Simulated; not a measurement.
Ca2HN — ⁴³Ca NMR of the central transition

Cell: a computed structure from the Materials Project (it need not be an observed phase), taken as it stands.

Space group Fd-3m:1 (No. 227); a = 10.0882 Å.

```csv
site,Wyckoff,site symmetry,x,y,z
Ca,32e,.3m,0.6130,0.8870,0.1130
H,16c,.-3m,0.6250,0.6250,0.1250
N,16d,.-3m,0.1250,0.1250,0.6250
```

One atom of each set is listed; the run and its k-mesh use a cell of 16 atoms with edges of 7.13, 7.13, 7.13 Å.

The numbers come from a DFT calculation (r2SCAN, plane waves and PAW, scalar-relativistic, 500 eV cutoff, Γ-centred 5×5×5 k-points, Fermi–Dirac smearing 0.05 eV).

⁴³Ca has I = 7/2 and Q = -40.80 mb (Pyykkö 2018); at 14.1 T its Larmor frequency is ν₀ = 40.5 MHz. Only the quadrupole interaction is simulated: positions count from each site's isotropic chemical shift, and J coupling is left out, as are shift anisotropy and dipolar coupling, which fast spinning averages.

(1) Give C_Q, η, the quadrupolar product P_Q = |C_Q|(1 + η²/3)^½, the second-order isotropic shift and the breadth of the pattern (fast magic-angle spinning) for each Ca site.

Answers

(1) 

```json
{"site": "Ca", "first shell": "3 N at 2.41 Å; also 3 H at 2.65 Å", "C_Q (MHz)": "-2.78", "η": "0.00", "P_Q (MHz)": "2.78", "δ_QIS (ppm)": "-12.0", "breadth (kHz)": "1.04"}
```

δ_QIS = −(ν_Q²/30ν₀²)[I(I+1) − 3/4](1 + η²/3) × 10⁶ ppm with ν_Q = 3|C_Q|/[2I(2I−1)]; it falls as 1/B₀² in ppm, and the breadth as 1/B₀ in kHz.

An axis of threefold or higher order runs through Ca, so V_zz lies along it and η is zero.

The run behind this (16 atoms in its input) needed 34 s of wall time on one thread of Arm Neoverse V1. Launch command: `dft run input.yaml --threads 1 --pin off --max-ram 2560MiB --backend cpu --events-out ev --progress --plain --runs-dir out`. The host was shared with other jobs. The program was a development build.
